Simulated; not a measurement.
Ga3Pt2:

```
Pt Ga
1.0
     4.22000    0.00000    0.00000
    -2.11000    3.65463    0.00000
     0.00000    0.00000    5.17000
Pt Ga
2 3
Direct
  0.66667 0.33333 0.84000
  0.33333 0.66667 0.16000
  0.66667 0.33333 0.36700
  0.33333 0.66667 0.63300
  0.00000 0.00000 0.00000
```

- Program: an electronic-structure code
- Task: single point
- Functional: PBE
- Potentials or basis: built-in PAW
- Cutoff: 420 eV (not typed: the program's choice for these potentials)
- k mesh: 7 × 7 × 5
- Occupations: fermi-dirac, width 0.05 eV
- Spin: no spin polarisation

On this cell: pressure 9.9 GPa; largest force 0.587 eV/Å; band gap on the k mesh none (metal or under the smearing width).

The same run follows on a disturbed copy (atoms moved at random, drawn with an rms of 0.05 Å):

```
CELL_PARAMETERS angstrom
4.22000 0.00000 0.00000
-2.11000 3.65463 0.00000
0.00000 0.00000 5.17000
ATOMIC_POSITIONS crystal
Pt 0.67459 0.33028 0.84213
Pt 0.33981 0.67743 0.16273
Ga 0.66610 0.33997 0.36649
Ga 0.32984 0.66111 0.61456
Ga 0.00232 0.00042 0.00405
```

Q: What does the disturbed cell give?

A: The energy (extrapolated to zero smearing) moves by +29.6 meV/atom; pressure 10.9 GPa; largest force 2.153 eV/Å; band gap on the k mesh none (metal or under the smearing width).

Forces on the atoms (eV/Å):
```
Pt  -0.217  0.096 -0.213
Pt   0.027 -0.211 -1.210
Ga   0.059 -0.046 -0.537
Ga   0.043  0.054  2.152
Ga   0.087  0.108 -0.192
```

Stress tensor (GPa, compression positive):
```
 9.20 -0.12  0.40
-0.12  8.73 -0.76
 0.40 -0.76 14.62
```

Timing: of two timed runs behind this (PBE single point; inputs of 5 atoms), the shorter needed 4.3 s of wall time and the longer 20 s, on 2 threads of Arm Neoverse V1. Launch command: `dft run input.yaml --threads 2 --pin off --max-ram 5120MiB --backend cpu --events-out ev --progress --plain --runs-dir out`. The hosts were shared, and the program was a development build.
